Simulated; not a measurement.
Input of a run:

Contents of input.yaml:

```yaml
crystal:
  lattice:
    - [0.0, 2.23455, 2.23455]
    - [2.23455, 0.0, 2.23455]
    - [2.23455, 2.23455, 0.0]
  atoms:
    - { symbol: Nb, position: [0.0, 0.0, 0.0] }
    - { symbol: C, position: [0.5, 0.5, 0.5] }
hamiltonian:
  xc: pbesol
  pseudopotentials: { kind: paw }
  dispersion: d3bj
kpoints:
  mp_grid: { grid: [10, 10, 10] }
scf:
  occupations: { method: fermi_dirac, width: 0.05 }
output:
  forces: true
  stress: true
relax:
  f_tol: 0.01
  max_steps: 40
  cell: { stress_tol: 0.05 }
```

Potentials or basis: built-in PAW.

Launch:

```bash
$ dft run input.yaml --threads 2 --pin off --max-ram 5632MiB --backend cpu --events-out ev --progress --plain --runs-dir out
```

**Question.** What does it give for the space group after relaxing (to 0.05 Å)?

**Answer.** Fm-3m (No. 225).

**Question.** Predict the band gap on the k mesh.

**Answer.** None (metal or under the smearing width).

**Question.** What does it give for the relaxed cell?

**Answer.** a = 3.124 Å, b = 3.124 Å, c = 3.124 Å, α = 60.00°, β = 60.00°, γ = 60.00°.

**Question.** What does it give for the relaxed volume?

**Answer.** 10.78 Å³/atom.

Step by step:
| step | energy change (eV) | largest force (eV/Å) | volume (Å³) |
| --- | --- | --- | --- |
| 1 | 0.0000 | 0.0000 | 22.32 |
| 2 | -0.0202 | 0.0000 | 21.15 |
| 3 | -0.0277 | 0.0000 | 21.58 |
| 4 | -0.0277 | 0.0000 | 21.56 |
| 5 | -0.0267 | 0.0000 | 21.56 |
| 6 | -0.0267 | 0.0000 | 21.55 |
| 7 | -0.0267 | 0.0000 | 21.55 |

Caveat: the plane-wave basis is chosen anew once the cell has moved, so the energies of steps on either side of that aren't comparable; pairwise dispersion overbinds metals, which lowers pressure and volume; the PAW data sets come from PBE, with cores solved anew for the run's functional, which leaves a small shift of forces and pressure.

The PBEsol+D3(BJ) cell relaxation behind this (2 atoms in its input) needed 4.2 s on 2 threads of Arm Neoverse V1, with a peak memory of 0.29 GiB. The host was shared, so the time is rough. The program was a development build.
